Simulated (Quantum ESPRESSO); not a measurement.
# TiAs under changes of volume

One of the cells (17.663 Å³/atom); the others are scaled copies at fixed shape and fractional positions:

```
As Ti
1.0
     3.68019    0.00000    0.00000
    -1.84009    3.18714    0.00000
     0.00000    0.00000    6.02367
As Ti
2 2
Direct
  0.33333 0.66667 0.25000
  0.66667 0.33333 0.75000
  0.00000 0.00000 0.00000
  0.00000 0.00000 0.50000
```

The cell is a database's computed one.

```yaml
Program: Quantum ESPRESSO 7.5
Functional: r2SCAN
Potentials_or_basis: SG15 PBE 1.2
Cutoff: 952 eV
Density_cutoff: 3810 eV
k_mesh: 4 × 4 × 3
Occupations: fermi-dirac, width 0.05 eV
Spin: no spin polarisation
```

```tsv
volume (Å³/atom)	energy over the lowest point (meV/atom)	pressure (GPa)
16.603	28.70	9.1
16.957	12.52	5.8
17.310	?	?
17.663	0.00	0.2
18.017	2.38	-2.2
18.370	9.76	-4.3
18.723	21.65	-6.3
```

Task: What does the run at 17.310 Å³/atom give?

Result: Energy over the lowest point 3.18 meV/atom; pressure 2.8 GPa.

Worked out: A Birch-Murnaghan fit of order 3 (a polynomial in V^(-2/3)) to the other rows has its minimum at 17.68 Å³/atom with B0 = V·E''(V) = 125 GPa and B' = 4.1 at fixed shape and positions, which overstates the stiffness. It gives 3.19 meV/atom at 17.310 Å³/atom, against the run's 3.18, and -dE/dV = 2.8 GPa, against 2.8.

Energies are extrapolated to zero smearing.

Caveats: all runs use coarse meshes; the potentials were made for another functional, which shifts forces and pressure.

Run times: 7 timed runs behind this (r2SCAN single point; inputs of 4 atoms) took 48 to 58 s of wall time each (median 55 s), on 4 MPI ranks of Intel Xeon 6975P-C (Granite Rapids). Launch command: `OMP_NUM_THREADS=1 mpirun -n 4 pw.x -nk 2 -in pw.in > pw.out`. The hosts were shared with other jobs, which can slow a run.
